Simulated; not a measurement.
**Charge transition levels of the B on the N site in BN, term by term**

These are results of DFT PBE, scalar-relativistic, plane waves, PAW, not measurements. Settings: 420 eV cutoff, 2×2×2 k-mesh, Gaussian smearing of 0.01 eV, collinear spin in charge -1 alone.

Host crystal, relaxed:

```cif
data_structure
_symmetry_space_group_name_H-M 'P 1'
_symmetry_Int_Tables_number 1
_cell_length_a 2.5122
_cell_length_b 2.5122
_cell_length_c 8.3432
_cell_angle_alpha 90.000
_cell_angle_beta 90.000
_cell_angle_gamma 120.000
_cell_volume 45.60
loop_
_atom_site_label
_atom_site_type_symbol
_atom_site_fract_x
_atom_site_fract_y
_atom_site_fract_z
_atom_site_occupancy
B1 B 0.33333 0.66667 0.25000 1
B2 B 0.66667 0.33333 0.75000 1
N1 N 0.33333 0.66667 0.75000 1
N2 N 0.66667 0.33333 0.25000 1
```

The B on the N site was set at (0.333, 0.667, 0.750) of the host cell, in a supercell of 48 sites (547 Å³), relaxed at fixed cell in each charge q. The host's Kohn–Sham gap is 4.40 eV and its static dielectric constant 4.4 (mean). For each charge: the supercell's free energy over the neutral one with q electrons exchanged at the valence band top, F(q) − F(0) + qE_v; the image-charge term; and the term that aligns the potential far from the defect with the host's.

```csv
q,F(q) − F(0) + qE_v (eV),image charge (eV),alignment (eV)
0,0.000,0.000,0.000
-1,2.258,0.571,0.117
-2,5.579,2.283,0.041
```

Task: Add the terms and find the levels between neighbouring charges, ε(q/q′) = [A(q′) − A(q)]/(q − q′), with and without the two corrections.

Result: A(q): 0.000 eV for 0, 2.945 eV for -1, 7.903 eV for -2.
```
  level corrected (eV over E_v) uncorrected (eV)
 (0/-1)                     2.95              2.26
(-1/-2)                     4.96              3.32
```

As a check, a point charge in a simple cubic cell of this volume has q²αe²/(2εL) = 0.573 q² eV (e² = 14.40 eV Å, α = 2.837, L = 8.18 Å); the shape of the real cell and the anisotropy of ε can change it somewhat. The term grows as q², so it pushes donor levels down and acceptor levels up. The program doubts the alignment for q = -1, -2, so levels beside it are uncertain by about that term.

Task: Which of these charges is lowest with the Fermi level at the valence band top, at mid-gap and at the conduction band bottom?

Result: The line A(q) + qE_F that lies lowest gives the charge: 0 at E_F = 0.00 eV, 0 at E_F = 2.20 eV, -1 at E_F = 4.40 eV. (-1/-2) falls outside this Kohn–Sham gap, so the change of charge isn't reached within it; the real gap is usually wider and may hold a localised level, while a level that comes from a carrier in the host's bands only marks the band edge and moves with it. In charge -1 the cell has partly filled levels, from a carrier spread over the host's bands, a defect level that the small cell broadens into a band, or a degenerate defect level that the symmetric start can't split, so the levels beside it are doubtful. In charge -2 the extra carrier may sit in the host's bands, sampled away from their edge; a term of -0.56 eV would put the level beside it at that edge (it also undoes corrections that don't apply to a spread carrier) and isn't included above. Charges beyond those computed could lie lower near the band edges.

Task: The neutral defect forms at 7.04 eV with atoms taken from and returned to the elements. What are the formation energies at those three Fermi levels, and what share of sites would hold the defect at 1200 K with E_F at mid-gap, if the host still stood at that temperature?

Result: E_f = E_f(0) + A(q) + qE_F = 7.04, 7.04, 5.59 eV. In the dilute limit the share is exp(−E_f/k_BT) = exp(−7.044/0.1034) = 2.6×10⁻³⁰, leaving out degeneracy and vibrational entropy. Both elements stand at their elemental potentials, a limit that the host or competing compounds often put out of reach. The small cell and the narrow Kohn–Sham gap leave errors of tenths of an eV or more, which change the share by orders of magnitude.

Cost: 6 of the runs behind this (inputs of 2 to 48 atoms) took 0.82 to 71 s of wall time each (median 17 s), on 1 to 8 threads of Arm Neoverse V2 or Intel Xeon 6975P-C (Granite Rapids), where recorded. Of these: PBE single point, 2.5 s on 4 threads; PBE relaxation (3 runs), 31 to 71 s each on 4 threads. Launch command of the longest: `dft run input.yaml --threads 4 --pin off --max-ram 6144MiB --backend cpu --events-out ev --progress --plain --runs-dir out`. Each time covers all that its run computed. Some machines were shared, so the times are rough. The program was a development build.
